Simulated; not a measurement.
**41K NMR of the central transition in K₂CaC₂O₆**

Cell: a structure deposited in the COD, ions relaxed with PBE at fixed cell.

Space group R-3m:H (No. 166); a = 5.3870, c = 18.1600 Å, γ = 120.00°.

| site | Wyckoff | site symmetry | x | y | z |
| --- | --- | --- | --- | --- | --- |
| K | 6c | 3m | 0.0000 | 0.0000 | 0.2093 |
| Ca | 3a | -3m | 0.0000 | 0.0000 | 0.0000 |
| C | 6c | 3m | 0.0000 | 0.0000 | 0.5879 |
| O | 18h | .m | 0.1389 | 0.8611 | 0.5874 |

One atom of each set is listed; the run and its k-mesh use a cell of 11 atoms with edges of 6.81, 6.81, 6.81 Å.

The numbers come from a DFT calculation (PBE, plane waves and PAW, scalar-relativistic, 420 eV cutoff, Γ-centred 5×5×5 k-points, Fermi–Dirac smearing 0.02 eV).

41K has I = 3/2 and Q = 73.40 mb (Pyykkö 2018); at 35.2 T its Larmor frequency is ν₀ = 38.4 MHz. Only the quadrupole interaction is simulated: positions count from each site's isotropic chemical shift, and J coupling is left out, as are shift anisotropy and dipolar coupling, which fast spinning averages.

**Question.** Give C_Q, η, the quadrupolar product P_Q = |C_Q|(1 + η²/3)^½, the second-order isotropic shift and the breadth of the pattern (fast magic-angle spinning) for each K site.

**Answer.** 

```
site         first shell  C_Q (MHz)     η  P_Q (MHz)  δ_QIS (ppm)  breadth (kHz)
   K  9 O at 2.83–2.98 Å       3.86  0.00       3.86         -252           20.8
```

δ_QIS = −(ν_Q²/30ν₀²)[I(I+1) − 3/4](1 + η²/3) × 10⁶ ppm with ν_Q = 3|C_Q|/[2I(2I−1)]; it falls as 1/B₀² in ppm, and the breadth as 1/B₀ in kHz.

The broadest static pattern spans 50 kHz. The table holds for spinning faster than that; slower spinning leaves sidebands.

An axis of threefold or higher order runs through K, so V_zz lies along it and η is zero.

The relaxation (8 steps) took 52 s of wall time (52 s of CPU time) and 0.51 GiB at its peak, on 1 thread of Arm Neoverse V1 (aarch64; 8 cores open to the job, memory cap 2.5 GiB, no GPU), a shared host with a load of 0.7 a core.
